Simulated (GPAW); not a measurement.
# Moving the functional in Cd2SeS

Symmetry: P3m1, No. 156, trigonal system. The conventional cell has a = 4.298 Å, b = 4.298 Å, c = 7.008 Å, α = 90.00°, β = 90.00°, γ = 120.00°. Cd (site symmetry 3m) has 3 S at 2.60 Å and 1 Se at 2.69 Å as nearest neighbours. Cd (site symmetry 3m) is surrounded by 1 S at 2.58 Å and 3 Se at 2.66 Å. Se (site symmetry 3m) is surrounded by 4 Cd at 2.66 to 2.69 Å. S (site symmetry 3m) has 4 Cd at 2.58 to 2.60 Å as nearest neighbours.

The cell comes from a database or a generator and needn't be the stable form of this composition.

Kept alike: task band structure; k mesh 6 × 6 × 3; occupations fermi-dirac, width 0.05 eV; no spin polarisation. Program: GPAW, potentials by row: the program's PAW data sets (release 1.2.1) made for this functional (LDA); PAW data sets generated for this functional (PBEsol); GPAW PAW data sets (gpaw-data 1.2.1) (r2SCAN on files made for PBE), cutoff 600 eV. The mesh is that of the run's cell of 4 atoms. No spin-orbit coupling.

```csv
functional,band gap (eV),pressure (GPa)
LDA,0.402,-4.99
PBEsol,0.551,-3.13
r2SCAN,1.122,-1.85
```

Pressure is positive in compression; the values hold the error of the finite cutoff, so their zero can differ a little from the energy's minimum. Spin-orbit coupling, left out here, moves the band edges of heavy atoms and can close or invert small gaps. Gaps are the smaller of the mesh's and the band path's.

Q: What does the functional change here?

A: The band gap runs from 0.402 (LDA) to 1.122 eV (r2SCAN). The pressure runs from -4.99 (LDA) to -1.85 GPa (r2SCAN). A positive pressure means that the functional's own cell is larger than the one given, a negative one that it is smaller.

Wall times with 4 atoms in the input: PBEsol band structure, 2.5 min; LDA band structure, 2.5 min; r2SCAN band structure, 7.3 min. They ran on one thread of Arm Neoverse V2. The times give a sense of scale, and aren't a controlled comparison. The hosts were shared with other jobs, which can slow a run.
